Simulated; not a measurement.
# Li2CN2: a sublattice moved along a line

The calculation used an electronic-structure code, DFT LDA, scalar-relativistic, plane waves, PAW. Cutoff 420 eV, Γ-centred 10×10×10 k-points, Gaussian smearing of 0.05 eV. No spin polarisation. Energies are free energies at this smearing, counted from the undisturbed cell; pressure is positive in compression.

The undisturbed cell (as given, not relaxed at this level; it stands at -3.1 GPa, and it needn't be the usual structure):

```xyz
5
Lattice="-1.8435 1.8435 4.3340 1.8435 -1.8435 4.3340 1.8435 1.8435 -4.3340" Properties=species:S:1:pos:R:3 pbc="T T T"
Li    0.0000    1.8435    2.1670
Li    1.8435    0.0000    2.1670
C     0.0000    0.0000    0.0000
N     0.0000    0.0000    1.2300
N     0.0000    0.0000    7.4380
```

Every Li atom is moved by x along the Cartesian unit vector (0.000, -0.891, -0.453); the cell and all other atoms stay fixed.

```
  x (Å)  ΔE (meV/cell) force along x on the moved atoms (eV/Å) pressure (GPa) gap on the mesh (eV)
-0.2000          122.8                                     1.30            -2.2                  3.34
-0.1000           29.4                                     0.60            -2.9                  3.35
 0.0000            0.0                                     0.00            -3.1                  3.35
 0.0500            7.3                                    -0.29            -3.0                  3.35
 0.0750           16.5                                    -0.44               ?                     ?
 0.1250              ?                                    -0.76            -2.7                     ?
 0.1500           67.4                                    -0.93            -2.6                  3.34
 0.1750           92.8                                    -1.11            -2.4                  3.34
```

By symmetry 0.2000 repeats -0.2000, -0.1500 repeats 0.1500, 0.1000 repeats -0.1000, -0.0500 repeats 0.0500 in energy; the slope of the energy along the path changes sign there.

(1) Give the withheld values.

Results:

(1) pressure (GPa) at x (Å) = 0.0750: -3.0; gap on the mesh (eV) at x (Å) = 0.0750: 3.35; ΔE (meV/cell) at x (Å) = 0.1250: 46.4; gap on the mesh (eV) at x (Å) = 0.1250: 3.34.

Cost: 8 of the runs behind this (LDA single point; inputs of 5 atoms) needed 2.6 to 14 s of wall time each (median 12 s), on one thread (processor not recorded). The program was a development build.
